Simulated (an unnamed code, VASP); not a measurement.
# CoH in VASP and in the unnamed code

The input INCAR:

```
SYSTEM = CoH
PREC = Accurate
ENCUT = 600
EDIFF = 1E-6
ISMEAR = 0
SIGMA = 0.1
LREAL = .FALSE.
LASPH = .TRUE.
NELM = 150
ALGO = Normal
ISIF = 3
LWAVE = .FALSE.
LCHARG = .FALSE.
ISPIN = 2
MAGMOM = 3 0
LORBIT = 11
LMAXMIX = 4
GGA = PE
IVDW = 12
IBRION = 2
NSW = 90
EDIFFG = -0.04
```

File KPOINTS:

```
regular mesh
0
G
  8 8 8
  0 0 0
```

Contents of POSCAR:

```
CoH
1.0
    0.0000000000      1.8429616700      1.8429616700
    1.8429616700      0.0000000000      1.8429616700
    1.8429616700      1.8429616700      0.0000000000
Co H
1 1
Direct
    0.0000000000      0.0000000000      0.0000000000
    0.5000000000      0.5000000000      0.5000000000
```

Input for the unnamed code:

```yaml
crystal:
  lattice:
    - [0.0, 1.84296167, 1.84296167]
    - [1.84296167, 0.0, 1.84296167]
    - [1.84296167, 1.84296167, 0.0]
  atoms:
    - { symbol: Co, position: [0.0, 0.0, 0.0], spin: 3.0 }
    - { symbol: H, position: [0.5, 0.5, 0.5] }
basis:
  ecutwfc: 420
kpoints:
  mp_grid: { grid: [8, 8, 8] }
hamiltonian:
  xc: pbe
  dispersion: d3bj
scf:
  occupations: { method: gaussian, width: 0.1 }
  lower_state_search: "off"
output:
  forces: true
  stress: true
  eigenvalues: true
  populations: true
magnetization:
  spin_polarized: true
relax:
  adjacent_minimum: "off"
  f_tol: 0.04
  max_steps: 70
  cell: { stress_tol: 0.4 }
```

Alike in both runs: task relaxation of cell and atoms; functional PBE; dispersion D3(BJ); k mesh 8 × 8 × 8; occupations gaussian, width 0.1 eV; collinear spin.

|  | VASP | unnamed code |
| --- | --- | --- |
| version | VASP 6.6.1 | unnamed code |
| potentials or method | VASP PAW PBE potentials, release 64 (Co, H) | scalar-relativistic, plane waves, PAW |
| plane-wave cutoff (eV) | 600 | 420 |
| valence electrons in the cell | 10 | 18 |

|  | VASP | unnamed code | unnamed code less VASP |
| --- | --- | --- | --- |
| gap on the k mesh at the Fermi level, each at its own relaxed structure (eV) | none | none | - |
| net moment per atom (μB) | 0.58 | 0.58 | +0.007 |
| size of the moment on the site where the two differ most (μB) | 1.19 | 1.16 | -0.027 |
| relaxed volume (Å³/atom) | 6.13 | 6.14 | +0.012 |
| relaxed cell length with the largest relative difference (Å) | 2.588 | 2.590 | +0.0017 |
| energy change over the relaxation (meV/atom) | -2 | -1 | +0.4 |

Site moments also hang on the region over which each program counts them. A gap of «none» marks a metal or a gap that the smearing closes. The two sets of potentials don't hold the same shells in valence. The unnamed code warned: «relaxed_geometry_near_dispersion_switch».

Caveats: the k mesh is coarse (spacing up to 0.37 Å⁻¹), so the values aren't converged; pairwise dispersion overbinds metals, which lowers pressure and volume.

Time and hardware:

- unnamed code: 3.5 s of wall time on 1 thread of an Arm Neoverse V2, started by `dft run input.yaml --threads 1 --pin off --max-ram 2048MiB --backend cpu --events-out ev --progress --plain --runs-dir out`.

Each time is that of a single run on a host shared with other jobs, which can slow it. The unnamed code's time covers its whole relaxation, of 4 steps. The unnamed code was a development build. These times show the scale of the cost.
